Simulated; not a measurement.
The system is Al2O3.

```
Al O
1.0
     2.39880    1.38495    4.46271
    -2.39880    1.38495    4.46271
     0.00000   -2.76990    4.46271
Al O
4 6
Direct
  0.69320 0.69320 0.69320
  0.30680 0.30680 0.30680
  0.50000 0.50000 0.50000
  0.00000 0.00000 0.00000
  0.10797 0.39604 0.72036
  0.27964 0.89203 0.60396
  0.60396 0.27964 0.89203
  0.39604 0.72036 0.10797
  0.72036 0.10797 0.39604
  0.89203 0.60396 0.27964
```

Measurements of this composition are mostly on another form, of space group No. 167.

```yaml
Program: an electronic-structure code
Task: relaxation of cell and atoms
Functional: PBE
Potentials_or_basis: PseudoDojo stringent (PBE files)
Cutoff: 1252 eV
Density_cutoff: 5007 eV
k_mesh: 7 × 7 × 7
Occupations: fermi-dirac, width 0.05 eV
Spin: no spin polarisation
```

At the start: volume 8.90 Å³/atom.

How do energy, volume and symmetry change on relaxing?

It ends after 5 steps and the volume is 9.18 Å³/atom (+3.2 %); space group R-3 (No. 148, to 0.05 Å).

The path:
| step | energy change (eV) | largest force (eV/Å) | volume (Å³) |
| --- | --- | --- | --- |
| 1 | 0.0000 | 0.2057 | 88.96 |
| 2 | -0.0403 | 0.1153 | 90.14 |
| 3 | -0.0612 | 0.0171 | 91.76 |
| 4 | -0.0613 | 0.0080 | 91.84 |
| 5 | -0.0616 | 0.0080 | 91.84 |

Final structure:
```yaml
crystal:
  lattice:
    - [2.42188, 1.39827, 4.51990]
    - [-2.42188, 1.39827, 4.51990]
    - [0.00000, -2.79655, 4.51990]
  atoms:
    - { symbol: Al, position: [0.69289, 0.69289, 0.69289] }
    - { symbol: Al, position: [0.30711, 0.30711, 0.30711] }
    - { symbol: Al, position: [0.50000, 0.50000, 0.50000] }
    - { symbol: Al, position: [0.00000, 0.00000, 0.00000] }
    - { symbol: O, position: [0.10778, 0.39618, 0.72014] }
    - { symbol: O, position: [0.27986, 0.89222, 0.60382] }
    - { symbol: O, position: [0.60382, 0.27986, 0.89222] }
    - { symbol: O, position: [0.39618, 0.72014, 0.10778] }
    - { symbol: O, position: [0.72014, 0.10778, 0.39618] }
    - { symbol: O, position: [0.89222, 0.60382, 0.27986] }
```

Caveat: the plane-wave basis is chosen anew once the cell has moved, so the energies of steps on either side of that aren't comparable.

Cost: the PBE cell relaxation behind this (10 atoms in its input) needed 65 s of wall time on 4 threads of Arm Neoverse V2, with a peak memory of 1.2 GiB. The command was `dft run input.yaml --threads 4 --pin off --max-ram 11264MiB --backend cpu --events-out ev --progress --plain --runs-dir out`. The host was shared with other jobs. The program was a development build.
